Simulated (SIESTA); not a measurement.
HfPbO3:

```
Pb Hf O
1.0
     4.15548    0.00000    0.00000
     0.00000    4.15548    0.00000
     0.00000    0.00000    4.15548
Pb Hf O
1 1 3
Cartesian
  0.0000 0.0000 0.0000
  2.0777 2.0777 2.0777
  2.0777 2.0777 0.0000
  2.0777 0.0000 2.0777
  0.0000 2.0777 2.0777
```

The cell comes from a database or a generator and needn't be the stable form of this composition.

Base run:

- Program: SIESTA 5.4.2
- Functional: PBEsol
- Potentials or basis: PseudoDojo 0.4 standard (PBEsol files)
- Basis: DZP (energy shift 0.003 Ry; two zetas on semicore shells)
- Grid cutoff: 800 Ry
- Energy shift: 0.003 Ry
- k mesh: 7 × 7 × 7
- Occupations: fermi-dirac, width 0.05 eV
- Spin: no spin polarisation

Its results: band gap on the k mesh 2.58 eV, indirect (least direct gap 2.72 eV); pressure -3.5 GPa.

Problem. The run is repeated on the same cell with these changes: functional from PBEsol to LDA; potentials or basis from PseudoDojo 0.4 standard (PBEsol files) to PseudoDojo 0.4 standard (LDA files). What comes out?

Solution. Band gap on the k mesh 2.57 eV, indirect (least direct gap 2.72 eV); pressure -8.4 GPa.

Caveats: short orbitals over semicore shells can move pressures by several GPa; spin-orbit coupling is left out, which as a rule narrows the gap of such compounds by several tenths of an eV; the mesh misses the band edges, which the band path finds closer together; the basis of atomic orbitals isn't converged, which shifts pressures, moduli and gaps.

Wall time of the runs with 5 atoms in the input: LDA band structure, 2.2 min; PBEsol band structure, 2.3 min. They ran on one thread of Arm Neoverse V1. Launch command of the longer: `siesta HfPbO3.fdf > HfPbO3.out 2>&1`. This isn't a like-for-like benchmark. The hosts were shared, so the times are rough.
